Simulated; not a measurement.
**Band structure of SbAs**

```yaml
crystal:
  lattice:
    - [2.01275, 1.16206, 3.61233]
    - [-2.01275, 1.16206, 3.61233]
    - [0.00000, -2.32412, 3.61233]
  atoms:
    - { symbol: Sb, position: [0.50000, 0.50000, 0.50000] }
    - { symbol: As, position: [0.00000, 0.00000, 0.00000] }
```

Atoms are numbered in the order listed.

The cell is COD entry 9001315, as deposited and not checked against the literature; nothing was relaxed.

Spin–orbit coupling is left out, though it moves levels of the heavy atoms by tenths of an eV or more.

Method: DFT, PBE, all-electron LAPW, scalar-relativistic.

The runs use a Γ-centred 11×11×11 k mesh, Fermi–Dirac smearing of 0.05 eV, basis error target 1 meV/atom, no spin polarisation.

Points in fractions of the reciprocal vectors of this cell: Γ (0, 0, 0), T (0.5, 0.5, 0.5), H2 (0.764, 0.236, 0.5), H0 (0.5, -0.236, 0.236), L (0.5, 0, 0), S0 (0.368, -0.368, 0), S2 (0.632, 0, 0.368), F (0.5, 0, 0.5). The path joins them by straight lines in the order Γ–T–H2–H0–L–Γ–S0–S2–F; legs that retrace an earlier one aren't tabulated. Energies are in eV from the Fermi level.

**Question.** Metal or insulator at this level of theory?

**Answer.** No gap opens: metallic or semimetallic.

**Question.** Tabulate bands 20 to 26, counted from the lowest band of the run, along the path.

**Answer.** 
```tsv
k (1/Å)	point	band 20	band 21	band 22	band 23	band 24	band 25	band 26
0.00	Γ	-5.15	-2.44	-1.26	-1.26	3.57	3.57	4.01
0.12		-5.52	-2.13	-1.25	-1.25	3.34	3.34	3.79
0.25		-6.31	-1.51	-1.20	-1.20	2.81	2.81	3.33
0.37		-7.23	-1.11	-1.11	-0.90	2.18	2.18	2.80
0.50		-8.15	-0.98	-0.98	-0.39	1.56	1.56	2.28
0.62		-9.03	-0.80	-0.80	0.02	1.00	1.00	1.82
0.75		-9.79	-0.59	-0.59	0.32	0.56	0.56	1.44
0.87	T	-10.20	-0.47	-0.47	0.35	0.35	0.47	1.27
0.99		-10.16	-1.25	-0.96	0.15	0.41	1.29	2.03
1.11		-10.04	-2.27	-1.94	0.12	0.47	2.50	3.17
1.22		-9.85	-3.18	-2.91	0.15	0.55	3.72	4.26
1.34		-9.60	-3.96	-3.77	0.18	0.61	4.80	5.07
1.46		-9.33	-4.55	-4.47	0.16	0.61	5.39	5.48
1.58		-9.11	-4.92	-4.90	0.09	0.51	5.43	5.65
1.69	H2	-9.00	-5.05	-4.99	-0.06	0.32	5.48	5.72
1.79		-8.98	-5.19	-4.68	-0.83	0.96	5.11	5.96
1.89		-8.95	-5.30	-4.17	-1.73	1.82	4.48	5.55
1.99		-8.93	-5.36	-3.54	-2.55	2.72	3.66	5.33
2.09		-8.93	-5.36	-3.54	-2.55	2.72	3.66	5.33
2.19		-8.95	-5.30	-4.17	-1.73	1.82	4.48	5.55
2.29		-8.98	-5.19	-4.68	-0.83	0.96	5.11	5.96
2.38	H0	-9.00	-5.05	-4.99	-0.06	0.32	5.48	5.72
2.49		-9.04	-4.86	-4.83	-0.23	0.10	5.40	5.50
2.59		-9.17	-4.45	-4.42	-0.41	-0.14	4.83	4.99
2.70		-9.35	-3.89	-3.79	-0.58	-0.37	3.91	4.28
2.80		-9.52	-3.19	-3.01	-0.72	-0.57	2.87	3.37
2.91		-9.65	-2.37	-2.16	-0.79	-0.71	1.79	2.34
3.01		-9.74	-1.47	-1.45	-0.81	-0.62	0.73	1.28
3.12	L	-9.77	-1.25	-0.84	-0.77	-0.08	-0.03	0.48
3.26		-9.33	-1.48	-0.89	-0.61	-0.05	0.14	0.68
3.39		-8.53	-1.76	-1.06	-0.59	0.32	0.62	1.12
3.53		-7.64	-1.97	-1.18	-0.75	0.99	1.23	1.68
3.66		-6.76	-2.12	-1.24	-0.93	1.78	1.92	2.33
3.80		-5.97	-2.25	-1.26	-1.10	2.60	2.65	3.03
3.93		-5.38	-2.38	-1.26	-1.22	3.28	3.28	3.69
4.07	Γ	-5.15	-2.44	-1.26	-1.26	3.57	3.57	4.01
4.23		-5.45	-2.40	-1.34	-1.12	2.98	3.11	3.83
4.39		-6.17	-2.45	-1.40	-0.76	1.82	1.86	3.97
4.56		-7.06	-2.89	-1.09	-0.24	0.57	0.60	4.23
4.72		-7.95	-3.55	-0.98	-0.53	-0.06	0.46	4.64
4.89		-8.70	-4.25	-1.87	-1.46	0.71	1.29	5.18
5.05		-9.16	-4.87	-2.70	-2.22	1.81	2.26	5.79
5.21	S0	-8.93	-5.37	-3.35	-2.77	3.07	3.31	5.31
5.30		-9.01	-5.27	-3.64	-2.27	2.22	3.81	5.62
5.39		-9.07	-5.08	-4.07	-1.50	1.25	4.39	5.88
5.48		-9.10	-4.81	-4.47	-0.65	0.31	4.95	5.45
5.56		-9.10	-4.81	-4.47	-0.65	0.31	4.95	5.45
5.65		-9.07	-5.08	-4.07	-1.50	1.25	4.39	5.88
5.74		-9.01	-5.27	-3.64	-2.27	2.22	3.81	5.62
5.82	S2	-8.93	-5.37	-3.35	-2.77	3.07	3.31	5.31
5.88		-8.71	-5.51	-3.53	-2.92	3.54	3.65	4.72
5.94		-8.48	-5.64	-3.69	-3.04	3.77	4.01	4.41
6.00		-8.26	-5.74	-3.82	-3.13	3.45	4.47	4.60
6.06		-8.06	-5.82	-3.92	-3.20	3.08	4.88	4.89
6.12		-7.91	-5.87	-3.99	-3.25	2.79	5.12	5.25
6.18		-7.81	-5.91	-4.03	-3.28	2.61	5.28	5.50
6.24	F	-7.78	-5.92	-4.05	-3.29	2.55	5.34	5.59
```

Timing: the run behind this (2 atoms in its input) took 32 s of wall time on one thread of Intel Xeon Platinum 8488C (Sapphire Rapids), with a peak memory of 0.59 GiB. Launch command: `dft run input.yaml --threads 1 --pin off --max-ram 2048MiB --backend cpu --events-out ev --progress --plain --runs-dir out`. The host was shared with other jobs. The program was a development build.
